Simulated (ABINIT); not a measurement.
# NbB2 (P6/mmm) in ABINIT: a series of runs

One crystal, NbB2, is run at these levels: LDA; tasks: relaxation of cell and atoms, single point.

All numbers are computed with ABINIT 10.8.3 (patched build); they aren't measurements. Logs are shortened: lines on timing, memory, paths and dates and some standing lists are left out, and cuts for length are marked. The log counts tension as positive stress, the text compression.

## Step 1: The structure

It takes space group P6/mmm (No. 191, hexagonal). The conventional cell has a = 3.086 Å, b = 3.086 Å, c = 3.306 Å, α = 90.00°, β = 90.00°, γ = 120.00°. Nb (site symmetry 6/mmm) has 12 B at 2.43 Å as nearest neighbours. B (site symmetry -6m2) has 3 B at 1.78 Å as nearest neighbours.

## Step 2: Relaxation of cell and atoms, LDA

Input file run.abi:

```
# Pseudopotentials
pp_dirpath "./"
pseudos "Nb.LDA_PW-JTH.xml, B.LDA_PW-JTH.xml"

# Structure
acell 3*1.0 Angstrom
rprim
     3.0860000000     0.0000000000     0.0000000000
    -1.5430000000     2.6725543961     0.0000000000
     0.0000000000     0.0000000000     3.3060000000
ntypat 2
znucl 41 5
natom 3
typat 1 2 2
chkprim 0
chksymtnons 0
tolsym 1.0e-6
xred
            0.0            0.0            0.0
            2/3            1/3            1/2
            1/3            2/3            1/2

# Plane-wave basis
ecut 16.0
pawecutdg 32.0
pawovlp -1
ecutsm 0.5

# k points
kptopt 1
ngkpt 8 8 6
nshiftk 1
shiftk 0.0 0.0 0.0

# Exchange and correlation
ixc 7

# Bands and occupations
nband 14
occopt 3
tsmear 0.05 eV

# SCF cycle
nstep 80
tolvrs 1.0e-10

# Output
iomode 3
prteig 0
prtebands 0
prtwf 0
prtden 0

# Relaxation
ionmov 2
optcell 2
ntime 50
tolmxf 2.0e-5
dilatmx 1.08
```

Potentials or basis: JTH PAW LDA v2.0.

Started as:

```bash
$ mpirun --bind-to none -np 4 abinit run.abi > log 2>&1
```

run.abo:

```text
.Version 10.8.3 of ABINIT
 Symmetries : space group P6/m m m (#191); Bravais hP (primitive hexag.)
================================================================================
 Values of the parameters that define the memory need of the present run
     intxc =       0    ionmov =       2      iscf =      17    lmnmax =      18
     lnmax =       6     mgfft =      27  mpssoang =       3    mqgrid =    3001
     natom =       3  nloc_mem =       2    nspden =       1   nspinor =       1
    nsppol =       1      nsym =      24    n1xccc =       1    ntypat =       2
    occopt =       3   xclevel =       1
       mpw =         718          nfft =       15552          nkpt =          40
Pmy_natom=         1
 PAW method is used; the additional fine FFT grid is defined by:
   mgfftf=        36    nfftf =     46656
================================================================================
================================================================================

--------------------------------------------------------------------------------
------------- Echo of variables that govern the present computation ------------
--------------------------------------------------------------------------------
 -outvars: echo values of preprocessed input variables --------
            acell      1.8897261259E+00  1.8897261259E+00  1.8897261259E+00 Bohr
              amu      9.29063800E+01  1.08110000E+01
          chkprim           0
      chksymtnons           0
          dilatmx      1.08000000E+00
             ecut      1.60000000E+01 Hartree
           ecutsm      5.00000000E-01 Hartree
           ionmov           2
              ixc           7
         kptrlatt        8    0    0      0    8    0      0    0    6
          kptrlen      3.74846074E+01
            natom           3
            nband          14
            ngfft          24      24      27
          ngfftdg          36      36      36
             nkpt          40
            nstep          80
             nsym          24
            ntime          50
           ntypat           2
           occopt           3
          optcell           2
        pawecutdg      3.20000000E+01 Hartree
          pawovlp     -1.0000000000E+00
           prtden           0
        prtebands           0
           prteig           0
            prtwf           0
            rprim      3.0860000000E+00  0.0000000000E+00  0.0000000000E+00
                      -1.5430000000E+00  2.6725543961E+00  0.0000000000E+00
                       0.0000000000E+00  0.0000000000E+00  3.3060000000E+00
          spgroup         191
           tolmxf      2.00000000E-05
           tolsym      1.00000000E-06
           tolvrs      1.00000000E-10
[... 819 lines left out ...]
    2      1.53644126960156     0.88706478060556     1.64118310441106
    3      0.00000000000000     1.77412956121111     1.64118310441106

 cartesian forces (hartree/bohr) at end:
    1     -0.00000000000000    -0.00000000000000    -0.00000000000000
    2     -0.00000000000000     0.00000000000000    -0.00000000000000
    3      0.00000000000000    -0.00000000000000    -0.00000000000000
 frms,max,avg= 2.1359848E-30 4.8301773E-30   0.000E+00  0.000E+00  0.000E+00 h/b

 cartesian forces (eV/Angstrom) at end:
    1     -0.00000000000000    -0.00000000000000    -0.00000000000000
    2     -0.00000000000000     0.00000000000000    -0.00000000000000
    3      0.00000000000000    -0.00000000000000    -0.00000000000000
 frms,max,avg= 1.0983675E-28 2.4837770E-28   0.000E+00  0.000E+00  0.000E+00 e/A
 length scales=  5.806906416178  5.806906416213  6.202773179608 bohr
              =  3.072882539203  3.072882539221  3.282366208822 angstroms
 Fermi (or HOMO) energy (hartree) =   0.55657   Average Vxc (hartree)=  -0.48785
 Eigenvalues (hartree) for nkpt=  40  k points:
 kpt#   1, nband= 14, wtk=  0.00260, kpt=  0.0000  0.0000  0.0000 (reduced coord)
  -1.48907   -0.61591   -0.59870   -0.59870    0.02690    0.39039    0.39039    0.39170
   0.43750    0.60227    0.60227    0.67155    0.67155    0.71399
      occupation numbers for kpt#   1
   2.00000    2.00000    2.00000    2.00000    2.00000    2.00000    2.00000    2.00000
   2.00000    0.00000    0.00000    0.00000    0.00000    0.00000
 prteigrs : prtvol=0 or 1, do not print more k-points.

--- !EnergyTerms
iteration_state     : {dtset: 1, itime: 7, icycle: 1, }
comment             : Components of total free energy in Hartree
kinetic             :  1.68021537880186E+01
hartree             :  8.99537887358715E+00
xc                  : -8.91888870863038E+00
Ewald energy        : -5.76082691443766E+01
psp_core            :  2.46792895207214E+00
local_psp           : -4.00460623219956E+01
PAW spherical_terms :  1.47434667508256E+01
internal            : -6.35642918104991E+01
'-kT*entropy'       : -5.30593356518202E-04
total_energy        : -6.35648224038556E+01
total_energy_eV     : -1.72968693408850E+03
...

--- !EnergyTermsDC
iteration_state     : {dtset: 1, itime: 7, icycle: 1, }
comment             : '"Double-counting" decomposition of free energy'
band_energy         : -3.06891704429645E+00
Ewald energy        : -5.76082691443766E+01
psp_core            :  2.46792895207214E+00
xc_dc               : -7.20059028892898E+00
PAW spherical_terms :  1.84555537095124E+00
internal            : -6.35642921545786E+01
'-kT*entropy'       : -5.30593356518202E-04
total_energy_dc     : -6.35648227479351E+01
total_energy_dc_eV  : -1.72968694345138E+03
...

--- !EnergyTermsWithPAWCore
iteration_state     : {dtset: 1, itime: 7, icycle: 1, }
comment             : 'Components of total free energy, including PAW core contributions'
Total energy        : -3.86529437271415E+03
Total energy DC     : -3.86529437305823E+03
Total energy (eV)   : -1.05180018130342E+05
Total energy DC (eV): -1.05180018139704E+05
...

 Cartesian components of stress tensor (hartree/bohr^3)
  sigma(1 1)= -2.19257785E-08  sigma(3 2)=  0.00000000E+00
  sigma(2 2)= -2.19259948E-08  sigma(3 1)=  0.00000000E+00
  sigma(3 3)= -5.59879405E-08  sigma(2 1)=  0.00000000E+00

-Cartesian components of stress tensor (GPa)         [Pressure=  9.7913E-04 GPa]
- sigma(1 1)= -6.45078674E-04  sigma(3 2)=  0.00000000E+00
- sigma(2 2)= -6.45085040E-04  sigma(3 1)=  0.00000000E+00
- sigma(3 3)= -1.64722208E-03  sigma(2 1)=  0.00000000E+00

== END DATASET(S) ==============================================================
================================================================================

 -outvars: echo values of variables after computation  --------
            acell      5.8069064162E+00  5.8069064162E+00  6.2027731796E+00 Bohr
           etotal     -6.3564822748E+01
            fcart     -9.6603546642E-31 -5.5774083658E-31 -0.0000000000E+00
                      -3.8641418657E-30  1.1154816732E-30 -0.0000000000E+00
                       4.8301773321E-30 -5.5774083658E-31 -0.0000000000E+00
            rprim      1.0000000000E+00  0.0000000000E+00  0.0000000000E+00
                      -5.0000000000E-01  8.6602540379E-01  0.0000000000E+00
                       0.0000000000E+00  0.0000000000E+00  1.0000000000E+00
           strten     -2.1925778464E-08 -2.1925994848E-08 -5.5987940501E-08
                       0.0000000000E+00  0.0000000000E+00  0.0000000000E+00
           xangst     -2.9575407405E-30 -1.7075369427E-30  0.0000000000E+00
                       1.5364412696E+00  8.8706478061E-01  1.6411831044E+00
                       1.3897515863E-16  1.7741295612E+00  1.6411831044E+00
             xred     -1.2832861666E-30 -6.4164308327E-31  0.0000000000E+00
                       6.6666666667E-01  3.3333333333E-01  5.0000000000E-01
                       3.3333333333E-01  6.6666666667E-01  5.0000000000E-01
 Calculation completed.
```

Run time: 16 s. Hardware: 4 MPI ranks of Intel Xeon Platinum 8488C (Sapphire Rapids), shared host; peak memory 0.32 GiB.

Results:

* Free energy: -1729.6869 eV
* Relaxed volume: 8.95 Å³/atom
* Relaxed cell: a = 3.073 Å, b = 3.073 Å, c = 3.282 Å, α = 90.00°, β = 90.00°, γ = 120.00°
* Space group after relaxing (to 0.05 Å): P6/mmm (No. 191)
* Energy gained by relaxing: 2.1 meV/atom
* Ionic steps: 7
* Pressure after relaxing: 0.0 GPa
* Band gap on the k mesh: none (metal or under the smearing width)

Step by step:
```csv
step,energy change (eV),largest force (eV/Å),pressure (GPa),volume (Å³)
1,0.0000,0.0000,-4.75,27.27
2,-0.0063,0.0000,-0.30,26.87
3,-0.0064,0.0000,0.01,26.84
4,-0.0064,0.0000,0.11,26.83
5,-0.0064,0.0000,0.07,26.84
6,-0.0064,0.0000,0.02,26.84
7,-0.0064,0.0000,0.00,26.84
```

Final structure:
```yaml
crystal:
  lattice:
    - [3.07288, 0.00000, 0.00000]
    - [-1.53644, 2.66119, 0.00000]
    - [0.00000, 0.00000, 3.28237]
  atoms:
    - { symbol: Nb, position: [0.00000, 0.00000, 0.00000] }
    - { symbol: B, position: [0.66667, 0.33333, 0.50000] }
    - { symbol: B, position: [0.33333, 0.66667, 0.50000] }
```

Caveat: the atomic spheres overlap.

## Step 3: Single point, LDA (cell relaxed)

Input file run.abi:

```
pp_dirpath "./"
pseudos "Nb.LDA_PW-JTH.xml, B.LDA_PW-JTH.xml"

acell 3*1.0
rprim
     5.8069064137     0.0000000000     0.0000000000
    -2.9034532069     5.0289284670     0.0000000000
     0.0000000000     0.0000000000     6.2027731776
ntypat 2
znucl 41 5
natom 3
typat 1 2 2
xred
     0.0000000000     0.0000000000     0.0000000000
     0.6666666700     0.3333333300     0.5000000000
     0.3333333300     0.6666666700     0.5000000000
chkprim 0
chksymtnons 0
tolsym 1.0e-6

ecut 16.0
pawecutdg 32.0

kptopt 1
ngkpt 8 8 6
nshiftk 1
shiftk 0.0 0.0 0.0

ixc 7

nband 14
occopt 3
tsmear 0.00183747

nstep 100
tolvrs 1.0e-9

iomode 3
prtwf 0
prtden 0
prteig 0
prtebands 0
enunit 1
```

Potentials or basis: JTH PAW LDA v2.0.

Started as:

```bash
$ mpirun --bind-to none -np 4 abinit run.abi > log 2>&1
```

Run time: 3.2 s. Hardware: 4 MPI ranks of Intel Xeon Platinum 8488C (Sapphire Rapids), shared host; peak memory 0.28 GiB.

It converged, with:

| Quantity | Value |
| --- | --- |
| Free energy | -1729.6892 eV |
| Pressure | -0.6 GPa |
| Band gap on the k mesh | none (metal or under the smearing width) |

Levels at points of the mesh, in eV from the Fermi level:
```tsv
k point	band 6	band 7	band 8	band 9	band 10	band 11	band 12	band 13
(0.00, 0.00, 0.00)	-4.52	-4.52	-4.49	-3.24	1.24	1.24	3.13	3.13
(0.50, 0.00, 0.00)	-9.81	-5.41	-4.66	-4.39	0.28	1.66	2.58	3.22
(0.00, 0.00, 0.50)	-8.79	-2.12	-2.12	-1.90	-1.90	-1.29	-1.29	0.61
(0.50, 0.00, 0.50)	-8.23	-6.48	-6.04	-3.46	2.18	2.98	3.68	5.14
```

Caveat: the atomic spheres overlap.

## Step 4: Single point, LDA

Input file run.abi:

```
pp_dirpath "./"
pseudos "Nb.upf, B.upf"

acell 3*1.0
rprim
     5.8316948206     0.0000000000     0.0000000000
    -2.9158474103     5.0503958618     0.0000000000
     0.0000000000     0.0000000000     6.2474345680
ntypat 2
znucl 41 5
natom 3
typat 1 2 2
xred
     0.0000000000     0.0000000000     0.0000000000
     0.6666666667     0.3333333333     0.5000000000
     0.3333333333     0.6666666667     0.5000000000

ecut 35.0

kptopt 1
ngkpt 8 8 6
nshiftk 1
shiftk 0.0 0.0 0.0

ixc 7

nband 14
occopt 3
tsmear 0.05 eV

nstep 100
tolvrs 1.0e-10

iomode 3
prtwf 0
prtden 0
prteig 0
prtebands 0
enunit 2
```

Potentials or basis: PseudoDojo NC SR LDA v0.4.1 standard.

Started as:

```bash
$ abinit run.abi > log 2>&1
```

It took 28 s on 1 thread of AMD EPYC 7R43 (Zen 3), shared host; peak memory 0.07 GiB.

Results (log left out):

```yaml
Free_energy: -1859.8161 eV
Band_gap_on_the_k_mesh: none (metal or under the smearing width)
Valence_electrons_inside_the_program's_atomic_spheres: Nb 9.49; B 2.80
```

Levels at points of the mesh, in eV from the Fermi level:
```tsv
k point	band 6	band 7	band 8	band 9	band 10	band 11	band 12	band 13
(0.00, 0.00, 0.00)	-4.44	-4.44	-4.42	-3.25	1.20	1.20	3.04	3.04
(0.50, 0.00, 0.00)	-9.78	-5.36	-4.58	-4.35	0.26	1.65	2.53	3.15
(0.00, 0.00, 0.50)	-8.72	-2.08	-2.08	-1.84	-1.84	-1.27	-1.27	0.53
(0.50, 0.00, 0.50)	-8.21	-6.39	-5.95	-3.46	2.08	2.91	3.65	5.01
```

Caveat: the cutoff is too short for stress, so the log's stress isn't used.

## Step 5: The runs side by side

| task | potentials or basis | cell | cutoff (eV) | cell freedom (optcell) | optimiser (ionmov) | cutoff smearing ecutsm (Ha) | force stop (Ha/bohr) | fine-grid cutoff | gap on the mesh (eV) | pressure (GPa) |
| --- | --- | --- | --- | --- | --- | --- | --- | --- | --- | --- |
| relaxation of cell and atoms | JTH PAW LDA v2.0 | relaxed | 435 | 2 | 2 | 0.5 | 2e-05 | 870.764 eV | none | 0.0 |
| single point | JTH PAW LDA v2.0 | cell relaxed | 435 | - | - | - | - | 870.764 eV | none | -0.6 |
| single point | PseudoDojo NC SR LDA v0.4.1 standard | as given | 952 | - | - | - | - | - | none | - |

Alike in all rows: level LDA; no spin polarisation; k mesh 8 × 8 × 6; smearing fermi-dirac 0.05 eV.

Caveats: the atomic spheres overlap (some runs).

Total energies depend on the potentials used, so only differences within one code and one set of settings carry meaning.
